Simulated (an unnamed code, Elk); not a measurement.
# Bands of GeP

```
Ge P
1.0
    -1.77200    1.77200    2.79050
     1.77200   -1.77200    2.79050
     1.77200    1.77200   -2.79050
Ge P
1 1
Direct
  0.00000 0.00000 0.00000
  0.42700 0.42700 0.00000
```

Atom numbers follow the list: Ge1, P2.

The conventional cell has a = 3.544 Å, b = 3.544 Å, c = 5.581 Å, α = 90.00°, β = 90.00°, γ = 90.00°. Ge (atom 1) has 5 P at 2.38 to 2.54 Å as nearest neighbours. Around P (atom 2) lie 5 Ge at 2.38 to 2.54 Å.

The cell is COD entry 1528443, as deposited and not checked against the literature; nothing was relaxed.

Theory: Elk 11.2.3 with local patches, DFT, PBE, all-electron APW+lo, Dirac cores, scalar-relativistic bands with second-variational spin-orbit coupling.

Sampling and basis: a Γ-centred 13×13×13 k mesh, Fermi–Dirac smearing of 0.0272 eV, R·Kmax = 8 on the mean sphere radius, lmax = 10, no spin polarisation; Elk's stock basis has no local orbital for empty d or f shells, so empty levels can lie too high; the unnamed code's LAPW agrees with Elk's plain run of this crystal in finding no gap (where the two part, Elk's levels and gaps are left out); second-variational spin–orbit splittings of p shells run somewhat low.

Points in fractions of the reciprocal vectors of this cell: Γ (0, 0, 0), X (0, 0, 0.5), P (0.25, 0.25, 0.25), N (0, 0.5, 0), M (0.5, 0.5, -0.5), S (0.351, 0.649, -0.351), S0 (-0.351, 0.351, 0.351). The path joins them by straight lines in the order Γ–X–P–N–Γ–M–S–S0–Γ; legs that retrace an earlier one aren't tabulated. Energies are in eV from the Fermi level.

**Question.** List the levels at N between -14 and 8 eV.

**Answer.** -11.43 (×2), -9.68 (×2), -2.11 (×2), -0.49 (×2), 1.07 (×2), 1.53 (×2), 2.38 (×2), 3.21 (×2).

**Question.** List the levels at S between -14 and 8 eV.

**Answer.** -10.72, -10.71, -9.06 (×2), -5.97, -5.94, -2.38 (×2), -0.36, -0.34, 4.73 (×2), 5.90, 5.91, 7.57, 7.63, 7.82, 7.89.

**Question.** List the levels at X between -14 and 8 eV.

**Answer.** -10.40 (×2), -6.80 (×2), -6.37 (×2), -4.40 (×2), -3.18 (×2), 1.66 (×2), 7.30 (×2).

**Question.** What is the band gap?

**Answer.** none: bands cross the Fermi level, a metal.

Wall-clock times with 2 atoms in the input: unnamed code, 73 s, on one thread (processor not recorded). The unnamed code was a development build.
